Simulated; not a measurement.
**ZnAu: one input, then a changed one**

The cell is COD entry 1510322, as deposited and not checked against the literature; nothing was relaxed. The listed cell was then made from it by scaling, straining or moving an atom.

First run: DFT, r2SCAN, all-electron LAPW, scalar-relativistic.

Command: `dft run input.yaml --threads 1 --pin off --max-ram 2048MiB --backend cpu --events-out ev --progress --plain --runs-dir out` The run took 51 s on 1 thread of Arm Neoverse V1, with other jobs on the host, peak memory 0.59 GiB.

```yaml
crystal:
  lattice:
    - [3.1044677592, 0.0, 0.0]
    - [0.0, 3.1044677592, 0.0]
    - [0.0, 0.0, 3.1044677592]
  atoms:
    - { symbol: Zn, position: [0.5, 0.5, 0.5] }
    - { symbol: Au, position: [0.0, 0.0, 0.0] }
kpoints:
  mp_grid: { grid: [13, 13, 13] }
scf:
  occupations: { method: fermi_dirac, width: 0.05 }
hamiltonian:
  xc: r2scan
  pseudopotentials: { kind: all_electron, lapw: { basis_error: 0.0005 } }
output:
  forces: true
  stress: true
  eigenvalues: true
```

Result: converged; pressure 6.43 GPa; 10 SCF iterations.

No spin–orbit coupling, which matters for the heavy atoms here.

The input is then changed:

```diff
@@ -10,7 +10,7 @@
   mp_grid: { grid: [13, 13, 13] }
 scf:
-  occupations: { method: fermi_dirac, width: 0.05 }
+  occupations: { method: methfessel_paxton, width: 0.2 }
 hamiltonian:
-  xc: r2scan
+  xc: lda
   pseudopotentials: { kind: all_electron, lapw: { basis_error: 0.0005 } }
 output:
@@ -18,3 +18,4 @@
   stress: true
   eigenvalues: true
+accuracy: medium
```

(1) Predict the outcome of the changed run.

Results:

(1) It converged; pressure -1.29 GPa; 10 SCF iterations.
